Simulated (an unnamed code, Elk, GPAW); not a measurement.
**IrAl: energy against volume and a worked fit**

The structure is cubic, space group Pm-3m (No. 221). Conventional cell: a = 2.995 Å, b = 2.995 Å, c = 2.995 Å, α = 90.00°, β = 90.00°, γ = 90.00°. Around Ir (site symmetry m-3m) lie 8 Al at 2.59 Å. Around Al (site symmetry m-3m) lie 8 Ir at 2.59 Å.

The cell comes from a database or a generator and needn't be the stable form of this composition.

The cell was scaled at fixed shape and fractions and run with Elk, all-electron APW+lo, large basis; LDA, k mesh 9 × 9 × 9 on the cell of 2 atoms, fermi-dirac occupations of 0.05 eV, no spin polarisation, no spin-orbit coupling. Energies are those that the program minimises, any entropy of the smearing included. For a metal such a mesh isn't converged to the digits shown.

```tsv
V (Å³/atom)	energy over the lowest row (meV/atom)
12.6210	13.81
12.8896	2.08
13.1581	0.00
13.4266	6.54
13.6952	?
13.9637	41.79
14.2322	68.93
```

Problem. Fit the third-order Birch-Murnaghan form, give V0, B0 and B′, and predict the energy left open.

Solution. With y = (V0/V)^(2/3), E = E0 + (9 V0 B0/16) [(y - 1)³ B′ + (y - 1)² (6 - 4y)]. Least squares through the rows shown give V0 = 13.0845 Å³/atom, E0 = -0.33 meV, B0 = 257.9 GPa (1 eV/Å³ = 160.218 GPa) and B′ = 4.61, with a largest miss of 0.02 meV. At V = 13.6952 the form with these constants gives 20.74 meV; the run gave 20.74 meV an atom. Other set-ups at this level, from all their volumes (Å³/atom, GPa): GPAW, the program's PAW data sets (release 1.2.1) made for this functional: V0 13.111, B0 258.2; the unnamed code, all-electron LAPW, scalar-relativistic: V0 13.078, B0 258.3.

Wall times with 2 atoms in the input: LDA equation of state in the unnamed code, 62 s on one thread of Intel Xeon at 2.7 GHz. The hosts were shared, so the times are rough. The unnamed code was a development build.
